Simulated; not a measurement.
## Rb$_{2}$S: levels along high-symmetry lines

```
Rb S
1.0
     0.00000    3.82500    3.82500
     3.82500    0.00000    3.82500
     3.82500    3.82500    0.00000
Rb S
2 1
Direct
  0.25000 0.25000 0.25000
  0.75000 0.75000 0.75000
  0.00000 0.00000 0.00000
```

Atoms are numbered in the order listed.

The cell is COD entry 1010429, as deposited and not checked against the literature; nothing was relaxed. It is an old determination, and later ones may differ.

Method: DFT, PBE, all-electron LAPW, scalar-relativistic.

Settings: a Γ-centred 6×6×6 k mesh, Fermi–Dirac smearing of 0.01 eV, basis error target 1 meV/atom, no spin polarisation.

Points in fractions of the reciprocal vectors of this cell: Γ (0, 0, 0), X (0.5, 0, 0.5), U (0.625, 0.25, 0.625), K (0.375, 0.375, 0.75), L (0.5, 0.5, 0.5), W (0.5, 0.25, 0.75). The path joins them by straight lines in the order Γ–X–U–K–Γ–L–W–X; legs that retrace an earlier one aren't tabulated. Energies are in eV from the top of the valence band.

(1) Metal or insulator at this level of theory?

(2) Tabulate bands 30 to 35, counted from the lowest band of the run, along the path.

Answers

(1) An insulator or semiconductor: gap 2.11 eV, indirect from X (0.5, 0, 0.5) to Γ.

(2) 
```
k (1/Å)  point  band 30  band 31  band 32  band 33  band 34  band 35
   0.00      Γ    -0.43    -0.43    -0.43     2.11     4.69     4.69
   0.21           -0.56    -0.37    -0.37     2.55     4.70     4.81
   0.41           -0.73    -0.21    -0.21     3.48     4.40     5.15
   0.62           -0.81    -0.06    -0.06     3.47     5.12     5.26
   0.82      X    -0.83     0.00     0.00     3.25     4.84     5.85
   0.89           -0.81    -0.01     0.00     3.26     4.85     5.87
   0.97           -0.76    -0.05    -0.01     3.29     4.89     5.87
   1.04           -0.69    -0.10    -0.03     3.33     4.94     5.80
   1.11      U    -0.59    -0.17    -0.06     3.39     5.01     5.77
   1.24           -0.52    -0.26    -0.05     3.43     5.08     5.55
   1.36           -0.41    -0.37    -0.04     3.46     5.22     5.32
   1.49           -0.52    -0.26    -0.05     3.43     5.08     5.55
   1.61      K    -0.59    -0.17    -0.06     3.39     5.01     5.77
   1.83           -0.41    -0.33    -0.16     3.63     5.04     5.56
   2.05           -0.57    -0.29    -0.26     3.49     4.82     5.06
   2.27           -0.53    -0.39    -0.36     2.59     4.78     4.79
   2.49      Γ    -0.43    -0.43    -0.43     2.11     4.69     4.69
   2.66           -0.49    -0.40    -0.40     2.44     4.76     4.76
   2.84           -0.56    -0.32    -0.32     3.17     4.97     4.97
   3.02           -0.54    -0.23    -0.23     3.85     5.25     5.25
   3.20      L    -0.52    -0.19    -0.19     4.19     4.96     5.42
   3.34           -0.49    -0.23    -0.17     3.99     5.03     5.50
   3.49           -0.45    -0.30    -0.12     3.67     5.17     5.53
   3.63           -0.41    -0.37    -0.04     3.46     5.22     5.32
   3.78      W    -0.40    -0.40    -0.01     3.39     5.22     5.22
   3.88           -0.56    -0.25    -0.01     3.37     5.05     5.42
   3.98           -0.70    -0.12     0.00     3.32     4.93     5.64
   4.09           -0.79    -0.03     0.00     3.27     4.86     5.83
   4.19      X    -0.83     0.00     0.00     3.25     4.84     5.85
```

The run behind this (3 atoms in its input) needed 13 s (wall time) on one thread (processor not recorded). The program was a development build.
